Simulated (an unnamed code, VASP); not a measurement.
Two plane-wave programs on GeSe

```xyz
2
Lattice="0.0000 2.7925 2.7925 2.7925 0.0000 2.7925 2.7925 2.7925 0.0000" Properties=species:S:1:pos:R:3 pbc="T T T"
Ge    0.0000    0.0000    0.0000
Se    2.7925    2.7925    2.7925
```

Measurements of this composition are mostly on another form, of space group No. 62.

Alike in both runs: task single point; functional PBE; dispersion D3(BJ); k mesh 12 × 12 × 12; occupations gaussian, width 0.01 eV; no spin polarisation.

```csv
,VASP,unnamed code
version,VASP 6.6.1,unnamed code
potentials or method,"VASP PAW PBE potentials, release 64 (Ge_d, Se)","scalar-relativistic, plane waves, PAW"
plane-wave cutoff (eV),520,420
valence electrons in the cell,20,30
```

VASP gave:

| Property | Result |
| --- | --- |
| gap on the k mesh at the Fermi level (eV) | 0.20 |
| least direct gap on the mesh (eV) | 0.20 |
| pressure (GPa) | -0.1 |
| dispersion energy (meV/atom) | -353.3 |

Task: What did the unnamed code give for the same quantities?

Result: gap on the k mesh at the Fermi level (eV): 0.19; least direct gap on the mesh (eV): 0.19; pressure (GPa): 0.0; dispersion energy (meV/atom): -353.4.

The two sets of potentials don't hold the same shells in valence.

A k mesh can miss the band edges.

How long it took:

|  | VASP | unnamed code |
| --- | --- | --- |
| wall time | not given | 30 s |
| run on | 1 core | 1 thread |
| processor | Intel Xeon Platinum 8559C (Emerald Rapids) | Arm Neoverse N1 |
| launch command | `mpirun -np 1 vasp_std > vasp.out` | `dft run input.yaml --threads 1 --pin off --max-ram 2560MiB --backend cpu --events-out ev --progress --plain --runs-dir out` |

Each time is that of a single run on a shared host, so it is rough. A run may also have computed things that aren't shown. The unnamed code was a development build. These times show the scale of the cost.
